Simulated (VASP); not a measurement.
Here is a VASP 6.6.1 calculation.

File INCAR:

```
SYSTEM = TaRu
  PREC = Accurate
  ENCUT = 520
  EDIFF = 1E-7
  ISMEAR = 0
  SIGMA = 0.15
  LREAL = .FALSE.
  LASPH = .TRUE.
  NELM = 100
  ALGO = Normal
  ISIF = 2
  LWAVE = .FALSE.
  LCHARG = .FALSE.
  GGA = PE
  NBANDS = 20
```

KPOINTS

```
Automatic mesh
0
G
  16 16 16
  0 0 0
```

The input POSCAR:

```
TaRu
1.0
    3.4819650656      0.0000000000      0.0000000000
    0.0000000000      3.4819650656      0.0000000000
    0.0000000000      0.0000000000      2.6365439477
Ta Ru
1 1
Direct
    0.5000000000      0.5000000000      0.5000000000
    0.0000000000      0.0000000000      0.0000000000
```

Potentials or basis: VASP PAW PBE potentials, release 64 (Ta_pv, Ru_pv).

Command:

```console
$ cat potpaw_PBE.64/Ta_pv/POTCAR potpaw_PBE.64/Ru_pv/POTCAR > POTCAR
$ mpirun -np 1 vasp_std > vasp.out
```

(1) What does it give for the band gap on the k mesh?

(2) What does it give for the pressure?

## Answers

(1) none (metal or under the smearing width).

(2) 7.2 GPa.

Run time: the PBE single point behind this (2 atoms in its input) needed 92 s on one MPI rank of Intel Xeon 6975P-C (Granite Rapids). The host was shared with other jobs.
